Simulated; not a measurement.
CuF$_{2}$: computed properties

Level of theory: DFT r2SCAN, scalar-relativistic, plane waves, PAW.

Plane waves to 500 eV, a k mesh through Γ of 10×6×6 on the computed 6-atom cell and Gaussian smearing (0.02 eV); collinear spin from starting moments 0.86 0.86 0.12 0.12 0.12 0.12 μB.

The structure is relaxed at this level of theory with its symmetry kept. Whether it is the stable form of this composition wasn't checked.

```cif
data_structure
_symmetry_space_group_name_H-M 'P2_1/c'
_symmetry_Int_Tables_number 14
_cell_length_a 3.3351
_cell_length_b 4.4935
_cell_length_c 5.2997
_cell_angle_alpha 90.000
_cell_angle_beta 120.294
_cell_angle_gamma 90.000
_cell_volume 68.58
loop_
_atom_site_label
_atom_site_type_symbol
_atom_site_symmetry_multiplicity
_atom_site_Wyckoff_symbol
_atom_site_fract_x
_atom_site_fract_y
_atom_site_fract_z
_atom_site_occupancy
Cu1 Cu 2 a 0.00000 0.00000 0.00000 1
F1 F 4 e 0.25626 0.30349 0.29024 1
```

| Item | Value |
| --- | --- |
| Space group | P2_1/c (No. 14) |
| Volume per atom | 11.43 Å³ |
| Formation energy from the elements' standard states (uncorrected) | -1.825 eV/atom |
| Generalised Kohn–Sham band gap | 0.75 eV |
| Löwdin character of the top 1 eV of the valence band | Cu 3d 72 %, F 2p 25 % |
| Löwdin character of the lowest 1 eV of the conduction band | Cu 3d 75 %, F 2p 21 % |
| Bader charges (e) | Cu (2 in the cell) 1.43, F (4 in the cell) -0.71 |
| Total moment | 2.00 μB per cell |
| Site moments (μB; atoms counted from 1 over the whole cell) | Cu (atom 1) 0.78, Cu (atom 2) 0.78, F (atom 3) 0.11, F (atom 4) 0.11, F (atom 5) 0.11, F (atom 6) 0.11 |

The state reached may not be the lowest one.

Only this magnetic start was tried.

Cost: 1 run of about 4.7 core-minutes, on Arm Neoverse V2 (shared hosts).